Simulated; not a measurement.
Level of theory: DFT PBE, scalar-relativistic, plane waves, PAW. Settings: cutoff 420 eV, Γ-centred meshes spaced at most about 0.3 Å⁻¹, and about 0.25 Å⁻¹ or finer for metals (2π included), Gaussian smearing. No spin polarisation.

All energies are static (0 K, no zero-point motion).

Question: Which of these relaxed structures of ZrTiN2 is the lowest in energy?
A.

```xyz
8
Lattice="3.3858 0.0000 0.0000 0.0000 6.7844 0.0000 0.0000 0.0000 4.7661" Properties=species:S:1:pos:R:3 pbc="T T T"
Zr    0.0000    4.2964    1.8045
Zr    1.6929    2.4881    4.1876
Ti    0.0000    0.8131    1.7802
Ti    1.6929    5.9713    4.1632
N     0.0000    6.0416    3.0517
N     1.6929    4.3238    0.5129
N     1.6929    0.7428    0.6686
N     0.0000    2.4606    2.8959
```

B.

```xyz
4
Lattice="1.5694 0.9061 5.0974 -1.5694 0.9061 5.0974 0.0000 -1.8122 5.0974" Properties=species:S:1:pos:R:3 pbc="T T T"
Zr    0.0000    0.0000    7.6462
Ti    0.0000    0.0000    0.0000
N     0.0000    0.0000   11.3861
N     0.0000    0.0000    3.9063
```

C.

```xyz
4
Lattice="3.1507 0.0000 0.0000 0.0000 3.1507 0.0000 0.0000 0.0000 4.4352" Properties=species:S:1:pos:R:3 pbc="T T T"
Zr    0.0000    0.0000    0.0000
Ti    1.5754    1.5754    2.2176
N     0.0000    0.0000    2.2176
N     1.5754    1.5754    0.0000
```

Answer: B. The next of these, C, lies 27 meV/atom higher. Forms: B R-3m; C P4/mmm; A Pmn2_1. Counting N atoms around Ti and Zr (those within 1.25 times the shortest such distance or 1.15 times the sum of covalent radii): B has Zr 6, Ti 6; C has Zr 6, Ti 6; A has Zr 4, Ti 4. Origin: A, invented, then shaken at random and relaxed again; B and C, each reached from a Materials Project cell.

For metals, differences of a few meV/atom aren't resolved. Cells relaxed within their symmetry can be saddle points. Some structure types and database cells were kept out of the candidates from the start, so a known form may be missing.
